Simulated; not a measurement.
Space group Pnnm (No. 58). a = 6.251 Å, b = 6.490 Å, c = 4.153 Å, α = 90.00°, β = 90.00°, γ = 90.00°
| atom | site | symmetry | x | y | z |
| --- | --- | --- | --- | --- | --- |
| Ca | 2a | ..2/m | 0.0000 | 0.0000 | 0.0000 |
| Cl | 4g | ..m | 0.2722 | 0.3325 | 0.0000 |

Equation of state of this CaCl$_{2}$ structure (not necessarily the ground state), with shape and atoms relaxed at each volume where symmetry leaves them free. Theory: DFT r2SCAN, scalar-relativistic, plane waves, PAW.

Plane waves to 500 eV, a k mesh through Γ of 4×4×6 on the computed 6-atom cell and Gaussian smearing (0.02 eV); no spin polarisation.

```tsv
V (Å³/atom)	E − E(largest V) (meV/atom)	P (GPa)	gap on mesh (eV)
24.709	22.29	4.74	5.89
25.552	1.75	3.15	5.96
26.394	-11.25	1.82	6.01
27.236	-18.17	0.83	6.07
28.079	-20.23	0.00	6.02
28.921	-18.57	-0.62	5.93
29.764	-13.36	-1.41	5.91
30.887	0.00	-2.36	5.89
```

**Question.** Fit a third-order Birch–Murnaghan equation to E(V).

**Answer.** V0 = 28.07 Å³/atom, B0 = 27 GPa, B0' = 4.1.

The gaps are read on the mesh, which can miss the band edges, so they can be too wide.

Cost: 8 runs of about 17 core-minutes in all, on Arm Neoverse V1 (shared hosts).